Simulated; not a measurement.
# What is wrong with this input? (MnGa4)

Intended: MnGa4, PBEsol, plane waves and PAW. The input:

```yaml
crystal:
  lattice:
    - [-2.77186439, 2.77186439, 2.77186439]
    - [2.77186439, -2.77186439, 2.77186439]
    - [2.77186439, 2.77186439, -2.77186439]
  atoms:
    - { symbol: Mn, position: [0.0318091125, 0.0503866663, 0.0071710015], spin: 0.65 }
    - { symbol: Ga, position: [0.0010667848, 0.0024418136, 0.4979052076] }
    - { symbol: Ga, position: [-0.0296150064, 0.4785209824, -0.0187453091] }
    - { symbol: Ga, position: [0.4630117297, -0.0235829769, -0.0093258303] }
    - { symbol: Ga, position: [0.4751603432, 0.480984905, 0.4865443538] }
basis:
  ecutwfc: 420
kpoints:
  mp_grid: { grid: [6, 6, 6] }
hamiltonian:
  xc: pbesol
scf:
  occupations: { method: gaussian, width: 0.1 }
output:
  forces: true
  stress: true
  eigenvalues: true
  populations: true
magnetization:
  spin_polarized: true
relax:
  adjacent_minimum: "off"
  f_tol: 0.005
  max_steps: 2
  cell: { stress_tol: 0.05 }
```

Command:

```bash
dft run input.yaml --threads 1 --pin off --max-ram 2560MiB --backend cpu --events-out ev --progress --plain --runs-dir out
```

Output, shortened (HF is the Harris–Foulkes energy, dr2 the density residual in eV):

```text
spin=Collinear: Kerker preconditioning applied to the charge; magnetization (m = ρ↑ − ρ↓) channel mixes plain (no charge-response kernel on spin).
SCF iter   2: HF=-18840.762378 eV  Δρ=2.06e-2 (↑2.06e-2 ↓1.99e-2) dr2=3.16e0  dr2_m=1.17e-2  M=0.601 μB ∫|m|=0.728 μB
SCF iter   3: HF=-18841.636897 eV  Δρ=1.79e-2 (↑1.79e-2 ↓1.72e-2) dr2=2.67e0  dr2_m=3.16e-3  M=0.602 μB ∫|m|=0.740 μB
SCF iter   4: HF=-18841.836978 eV  Δρ=6.62e-3 (↑6.62e-3 ↓6.57e-3) dr2=3.36e-1  dr2_m=4.45e-4  M=0.543 μB ∫|m|=0.714 μB
   ...
SCF 1 converged in 16 iterations: F = -18841.728821 eV  dr2 = 1.18e-8
relax step   1: F+E_penalty+E_count = -18841.72882126 eV  Δ(F+E_penalty+E_count) = +0.000e0 eV  max|allowed force component| = 4.534e0 eV/Å  Δτ_max = 0.0000 Å  P = +2.251 GPa  Ω = 85.188 Å³  (16 SCF iters, dr2 threshold 1.00e-7 eV, accepted)
Crystal: 5 atoms, lattice volume = 82.514 Å³
Basis set: ecut = 420 eV, 1577 PW (Γ), exchange–correlation on 72×72×72 points (8 copies of the dense FFT grid, shifted against one another)
Initial density: handed on by an earlier stage of this run
Starting moments: Σ|m| = 0.65 μB on 1 of 5 sites; this step starts from the density that it was given
spin=Collinear: Kerker preconditioning applied to the charge; magnetization (m = ρ↑ − ρ↓) channel mixes plain (no charge-response kernel on spin).
SCF iter  18: F=-18842.393623 eV  HF=-18842.393623 eV  Δρ=9.06e-8 (↑9.06e-8 ↓8.65e-8) dr2=3.09e-11  dr2_m=5.26e-15  M=0.423 μB ∫|m|=0.633 μB
SCF iter  19: F=-18842.393623 eV  HF=-18842.393623 eV  Δρ=5.14e-8 (↑5.14e-8 ↓4.84e-8) dr2=1.10e-11  dr2_m=2.62e-15  M=0.423 μB ∫|m|=0.633 μB
SCF iter  20: F=-18842.393623 eV  HF=-18842.393623 eV  Δρ=7.15e-9 (↑7.15e-9 ↓6.43e-9) dr2=2.05e-13  dr2_m=1.30e-16  M=0.423 μB ∫|m|=0.633 μB
SCF 2 converged in 20 iterations: F = -18842.393623 eV  dr2 = 2.05e-13
relax step   2: F+E_penalty+E_count = -18842.39362333 eV  Δ(F+E_penalty+E_count) = -6.648e-1 eV  max|allowed force component| = 2.007e0 eV/Å  Δτ_max = 0.1384 Å  P = +2.023 GPa  Ω = 82.514 Å³  energy of the carried Pulay correction = +7.707e-4 eV  (20 SCF iters, accepted)
Step failed. What follows is not a result of the run: it is the report of the last solve that finished, which converged after 20 SCF iterations.
Magnetization: 0.4230 μB (33.7115 up, 33.2885 down)
Absolute magnetization: 0.6287 μB (∫|ρ↑−ρ↓|, with the PAW one-centre terms)
Per-site moments (μB) at R_I (Å): [(0.4859, 0.9390), (-0.0106, 0.9726), (-0.0101, 0.9458), (-0.0102, 0.9545), (-0.0103, 0.9390)]
Free energy (F): -18842.393623 eV
E sigma→0 (E₀):  -18842.389764 eV
Entropy (-TS):   -0.007718 eV (-1.544 meV/atom)
Fermi energy:    11.559425 eV
--- Forces (eV/Å), atoms counted from 1 ---
  atom   1  Mn    -0.54549227    -0.28878312    -2.00674913
  atom   2  Ga    -0.17359332    -0.18288912     0.24331123
  atom   3  Ga     0.53128428    -0.41236023     0.60754685
  atom   4  Ga    -0.31777179     0.39397025     0.51385433
  atom   5  Ga     0.50557312     0.49006222     0.64203679
--- Stress (GPa, compression-positive) ---
        1.827061      -0.151998       1.220265
       -0.151998       1.849851       0.778865
        1.220265       0.778865       2.250086
  P = ⅓ Tr σ = 1.9757 GPa (19.757 kbar)
```

**Question.** What is wrong, and how is it cured?

**Answer.** The fault is a relaxation cut at too few steps. Forces or stress still stood over their tolerances at the last step allowed. The cure is more steps.

Fix:

```diff
 relax:
-  max_steps: 2
+  max_steps: 100
```

The mended run converges, with no gap, a pressure of 0.00 GPa.

Time of the mended run: 15 min on 1 thread of Intel(R) Xeon(R) Processor @ 2.50GHz (Skylake/Cascade Lake) (shared host), peak memory 0.85 GiB.